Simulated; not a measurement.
Slab: Te2Mo, a slab with vacuum.

```
Te Mo
1.0
     3.56039    0.00000    0.00000
    -1.78020    3.08339    0.00000
     0.00000    0.00000   24.81126
Te Mo
4 2
Direct
  0.33333 0.66667 0.22364
  0.66667 0.33333 0.92063
  0.66667 0.33333 0.77636
  0.33333 0.66667 0.07937
  0.66667 0.33333 0.15154
  0.33333 0.66667 0.84846
```

Base run:

| Item | Value |
| --- | --- |
| Program | unnamed code |
| Functional | r2SCAN |
| Potentials or basis | all-electron LAPW, scalar-relativistic |
| Cutoff | 240 eV (chosen from the basis error) |
| Basis error allowed | 0.002 eV/atom |
| k mesh | 9 × 9 × 2 |
| Occupations | fermi-dirac, width 0.05 eV |
| Spin | no spin polarisation |

Its results: band gap on the k mesh 1.10 eV, direct; largest force 0.023 eV/Å.

Question: The run is repeated on the same cell with these changes: functional from r2SCAN to LDA. What comes out?

Answer: Band gap on the k mesh 1.02 eV, direct; largest force 0.408 eV/Å.

Caveats: spin-orbit coupling is left out, which moves the levels of the heavy elements.

Wall time of the runs with 6 atoms in the input: LDA band structure, 27 s; r2SCAN band structure, 30 s. They ran on 4 threads of Intel Xeon 6975P-C (Granite Rapids). Each time covers all that its run computed. The hosts were shared, so the times are rough. The program was a development build.
